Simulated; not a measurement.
## What DFT gives for LaBi

```yaml
crystal:
  lattice:
    - [0.00000, 3.27043, 3.27043]
    - [3.27043, 0.00000, 3.27043]
    - [3.27043, 3.27043, 0.00000]
  atoms:
    - { symbol: La, position: [0.00000, 0.00000, 0.00000] }
    - { symbol: Bi, position: [0.50000, 0.50000, 0.50000] }
```

Level: PBE, no spin polarisation; 420 eV; 9×9×9 Γ-centred mesh; fermi-dirac occupations (width 0.1 eV); the program, fixed geometry.

Problem. Is the cell too large or too small?

Solution. The pressure is 2.9 GPa (compression positive), so with the atoms held at these fractions the cell would first expand.

Problem. What happens at the Fermi level?

Solution. It is a metal, with about 0.21 states/eV a cell as the mean within 0.25 eV of the Fermi level, mostly Bi p (43 %), La d (39 %) and La f (16 %).

Problem. Describe some of the short contacts.

Solution. La–Bi at 3.27 Å: least valence density 0.20 e/Å³ and ELF 0.24 there. Both are smooth PAW fields, read partly inside the augmentation spheres.

Problem. Give the Bader charges.

Solution. Bader charges in e: La +1.41, Bi -1.41. In the mean La gives up most and Bi takes most.

Origin: a database entry at a rescaled volume. Caveats: f levels without a U or exact exchange are poorly placed.

The run behind this (2 atoms in its input) took 9 s of wall time on one thread (processor not recorded). The program was a development build.
